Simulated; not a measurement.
# ScCuO2: the cost of one run

Computed with an electronic-structure code (DFT PBE+U, PAW, plane waves, scalar-relativistic; U − J = 4 eV on Cu d, unless a step's input says otherwise).

The COD cell was measured well above room temperature, so it is larger than a cold one.

## 1. The starting structure

Symmetry: P6_3/mmc, No. 194, hexagonal system. Conventional cell: a = 3.231 Å, b = 3.231 Å, c = 11.418 Å, α = 90.00°, β = 90.00°, γ = 120.00°. Cu (site symmetry -6m2) has 2 O at 1.83 Å as nearest neighbours. Sc (site symmetry -3m) has 6 O at 2.13 Å as nearest neighbours. O (site symmetry 3m) is surrounded by 1 Cu at 1.83 Å and 3 Sc at 2.13 Å.

As a file:

```
Cu Sc O
1.0
     3.23150    0.00000    0.00000
    -1.61575    2.79856    0.00000
     0.00000    0.00000   11.41800
Cu Sc O
2 2 4
Direct
  0.33333 0.66667 0.25000
  0.66667 0.33333 0.75000
  0.00000 0.00000 0.00000
  0.00000 0.00000 0.50000
  0.33333 0.66667 0.08976
  0.66667 0.33333 0.58976
  0.33333 0.66667 0.41024
  0.66667 0.33333 0.91024
```

Atoms are counted from 1 in the order of input.yaml (O8 and so on).

The first starts: parallel moments, plain SCF; opposed moments +-, plain SCF; no spin polarisation; spin on, no moments given (the program may seed its own), plain SCF. What is tried next depends on their ends.

“Plain SCF” means no search for lower states. Ends within 0.2 meV/atom and 0.1 μB count as one state.

Site moments are integrals over atomic spheres and don't add up to the total.

## 2. Parallel moments, plain SCF

File input.yaml:

```yaml
crystal:
  lattice:
    - [3.23149953, 0.0, 0.0]
    - [-1.61574976, 2.79856068, 0.0]
    - [0.0, 0.0, 11.418]
  atoms:
    - { symbol: Cu, position: [0.33333333, 0.66666667, 0.25], spin: 1.0 }
    - { symbol: Cu, position: [0.66666667, 0.33333333, 0.75], spin: 1.0 }
    - { symbol: Sc, position: [0.0, 0.0, 0.0] }
    - { symbol: Sc, position: [0.0, 0.0, 0.5] }
    - { symbol: O, position: [0.33333333, 0.66666667, 0.08976] }
    - { symbol: O, position: [0.66666667, 0.33333333, 0.58976] }
    - { symbol: O, position: [0.33333333, 0.66666667, 0.41024] }
    - { symbol: O, position: [0.66666667, 0.33333333, 0.91024] }
magnetization:
  spin_polarized: true
hamiltonian:
  xc: pbe
  pseudopotentials: { kind: paw }
  hubbard: { sites: [{ species: Cu, l: d, u_eff: 4.0 }] }
basis:
  ecutwfc: 420
kpoints:
  mp_grid: { grid: [7, 7, 2] }
scf:
  occupations: { method: fermi_dirac, width: 0.02 }
  lower_state_search: "off"
output:
  forces: true
  stress: true
```

What time and memory should one allow on 2 threads of an Arm CPU, shared host?

About 11 s, with a peak of 0.5 GiB.
